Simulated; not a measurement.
# LaC2

```yaml
crystal:
  lattice:
    - [-1.97520, 1.97520, 3.28496]
    - [1.97520, -1.97520, 3.28496]
    - [1.97520, 1.97520, -3.28496]
  atoms:
    - { symbol: La, position: [0.00000, 0.00000, 0.00000] }
    - { symbol: C, position: [0.40186, 0.40186, 0.00000] }
    - { symbol: C, position: [0.59814, 0.59814, 0.00000] }
```

Atom numbers follow the list: La1, C2, C3.

The conventional cell has a = 3.950 Å, b = 3.950 Å, c = 6.570 Å, α = 90.00°, β = 90.00°, γ = 90.00°. Around La (atom 1) lie 10 C at 2.64 to 2.87 Å. C (atom 2) has 1 C at 1.29 Å as nearest neighbours.

Structure from Materials Project entry mp-2367 (possibly hypothetical), not relaxed further.

No spin–orbit coupling, which matters for the heavy atoms here.

Method: DFT, PBEsol, all-electron LAPW, scalar-relativistic.

The runs use a Γ-centred 12×12×12 k mesh, Fermi–Dirac smearing of 0.08 eV, basis error target 1 meV/atom, no spin polarisation.

```json
{
  "Pressure at this cell": "-27.4 kbar",
  "Band gap": "none: with an odd electron count and no spin polarisation the bands can't all be full, a metal in this set-up (spin order or a larger cell could open a gap)",
  "Stress xx, yy, zz (compression positive)": "-3.30, -3.30, -1.62 GPa",
  "Largest force": "0.338 eV/Å on C2",
  "Density of states at the Fermi level (0.2 eV bin)": "1.06 states/eV per cell",
  "Löwdin charges (with 0.06 e of the cell spilling out of the atomic basis, so their sizes and signs hang on that basis)": "La1 0.68, C2 -0.31 e",
  "Volume per atom": "17.09 Å³"
}
```

Run time: the run behind this (3 atoms in its input) took 4 min on one thread (processor not recorded). The program was a development build.
